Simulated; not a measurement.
Input, command and steps of a relaxation.

```yaml
crystal:
  lattice:
    - [6.0698988096, 0.0, 0.0]
    - [0.0, 3.78637139, 0.0]
    - [-0.1561107266, 0.0, 7.52404507]
  atoms:
    - { symbol: Ni, position: [0.29036783, 0.75, 0.6326707] }
    - { symbol: Ni, position: [0.70963217, 0.25, 0.3673293] }
    - { symbol: Ni, position: [0.00808377, 0.75, 0.37233249] }
    - { symbol: Ni, position: [0.99191623, 0.25, 0.62766751] }
    - { symbol: Ni, position: [0.99351559, 0.75, 0.87510406] }
    - { symbol: Ni, position: [0.00648441, 0.25, 0.12489594] }
    - { symbol: Te, position: [0.72528628, 0.75, 0.12146284] }
    - { symbol: Te, position: [0.27471372, 0.25, 0.87853716] }
    - { symbol: Te, position: [0.71466024, 0.75, 0.61796361] }
    - { symbol: Te, position: [0.28533976, 0.25, 0.38203639] }
basis:
  ecutwfc: 420
kpoints:
  mp_grid: { grid: [4, 4, 2] }
hamiltonian:
  xc: pbe
scf:
  occupations: { method: gaussian, width: 0.1 }
  lower_state_search: "off"
output:
  forces: true
  stress: true
  eigenvalues: true
relax:
  adjacent_minimum: "off"
  f_tol: 0.04
  max_steps: 70
  cell: { stress_tol: 0.4 }
```

```bash
dft run input.yaml --threads 4 --pin off --max-ram 10240MiB --backend cpu --events-out ev --progress --plain --runs-dir out
```

Level of theory: DFT PBE, scalar-relativistic, plane waves, PAW.

Of 4 frames 4 are shown, positions in Å and forces in eV/Å; the SCF threshold varies from step to step. Steps run on the plane waves of an earlier cell, with a Pulay correction in the pressure. The basis is chosen afresh for the last frame, the zero of the energies, and at times for earlier ones too; energy and pressure step there, also at an unchanged geometry.

```xyz
10
Lattice="6.0699 0.0000 0.0000 0.0000 3.7864 0.0000 -0.1561 0.0000 7.5240" Properties=species:S:1:pos:R:3:forces:R:3 pbc="T T T" step=1 free_energy_over_end_meV_per_atom=6.72 pressure_GPa=3.43
Ni    1.6637    2.8398    4.7602    0.0682    0.0000    0.0738
Ni    4.2501    0.9466    2.7638   -0.0682    0.0000   -0.0738
Ni   -0.0091    2.8398    2.8014    0.0180    0.0000   -0.0243
Ni    5.9228    0.9466    4.7226   -0.0180    0.0000    0.0243
Ni    5.8939    2.8398    6.5843   -0.0319    0.0000    0.0296
Ni    0.0199    0.9466    0.9397    0.0319    0.0000   -0.0296
Te    4.3835    2.8398    0.9139   -0.4239    0.0000   -0.0800
Te    1.5303    0.9466    6.6102    0.4239    0.0000    0.0800
Te    4.2414    2.8398    4.6496   -0.3992    0.0000    0.0836
Te    1.6723    0.9466    2.8745    0.3992    0.0000   -0.0836
10
Lattice="6.1497 0.0000 -0.0149 0.0000 3.8133 0.0000 -0.1766 0.0000 7.5611" Properties=species:S:1:pos:R:3:forces:R:3 pbc="T T T" step=2 free_energy_over_end_meV_per_atom=0.37 pressure_GPa=0.07
Ni    1.6653    2.8600    4.7917    0.0189    0.0000    0.0297
Ni    4.3078    0.9533    2.7545   -0.0189    0.0000   -0.0297
Ni   -0.0155    2.8600    2.8163    0.0109    0.0000   -0.0017
Ni    5.9886    0.9533    4.7299   -0.0109    0.0000    0.0017
Ni    5.9561    2.8600    6.6022   -0.0121    0.0000    0.0126
Ni    0.0170    0.9533    0.9440    0.0121    0.0000   -0.0126
Te    4.4304    2.8600    0.8965   -0.0291    0.0000    0.0420
Te    1.5427    0.9533    6.6497    0.0291    0.0000   -0.0420
Te    4.2665    2.8600    4.6615   -0.0229    0.0000   -0.0233
Te    1.7066    0.9533    2.8847    0.0229    0.0000    0.0233
10
Lattice="6.1731 0.0000 -0.0156 0.0000 3.8092 0.0000 -0.1781 0.0000 7.5475" Properties=species:S:1:pos:R:3:forces:R:3 pbc="T T T" step=3 free_energy_over_end_meV_per_atom=0.12 pressure_GPa=-0.04
Ni    1.6722    2.8569    4.7866    0.0099    0.0000    0.0138
Ni    4.3227    0.9523    2.7452   -0.0099    0.0000   -0.0138
Ni   -0.0139    2.8569    2.8126    0.0135    0.0000   -0.0001
Ni    6.0088    0.9523    4.7192   -0.0135    0.0000    0.0001
Ni    5.9760    2.8569    6.5895   -0.0140    0.0000    0.0061
Ni    0.0190    0.9523    0.9424    0.0140    0.0000   -0.0061
Te    4.4484    2.8569    0.8968   -0.0090    0.0000    0.0116
Te    1.5466    0.9523    6.6350    0.0090    0.0000   -0.0116
Te    4.2789    2.8569    4.6498    0.0032    0.0000   -0.0042
Te    1.7161    0.9523    2.8820   -0.0032    0.0000    0.0042
10
Lattice="6.1731 0.0000 -0.0156 0.0000 3.8092 0.0000 -0.1781 0.0000 7.5475" Properties=species:S:1:pos:R:3:forces:R:3 pbc="T T T" step=4 free_energy_over_end_meV_per_atom=0.00 pressure_GPa=-0.04
Ni    1.6722    2.8569    4.7866    0.0098    0.0000    0.0138
Ni    4.3227    0.9523    2.7452   -0.0098    0.0000   -0.0138
Ni   -0.0139    2.8569    2.8126    0.0135    0.0000   -0.0001
Ni    6.0088    0.9523    4.7192   -0.0135    0.0000    0.0001
Ni    5.9760    2.8569    6.5895   -0.0140    0.0000    0.0061
Ni    0.0190    0.9523    0.9424    0.0140    0.0000   -0.0061
Te    4.4484    2.8569    0.8968   -0.0089    0.0000    0.0116
Te    1.5466    0.9523    6.6350    0.0089    0.0000   -0.0116
Te    4.2789    2.8569    4.6498    0.0032    0.0000   -0.0042
Te    1.7161    0.9523    2.8820   -0.0032    0.0000    0.0042
```

Time: 31 s on 4 threads of Arm Neoverse V1, on a shared host, peak memory 0.84 GiB.

The k mesh is coarse. Spin polarisation was left out, and a magnetic state may lie lower.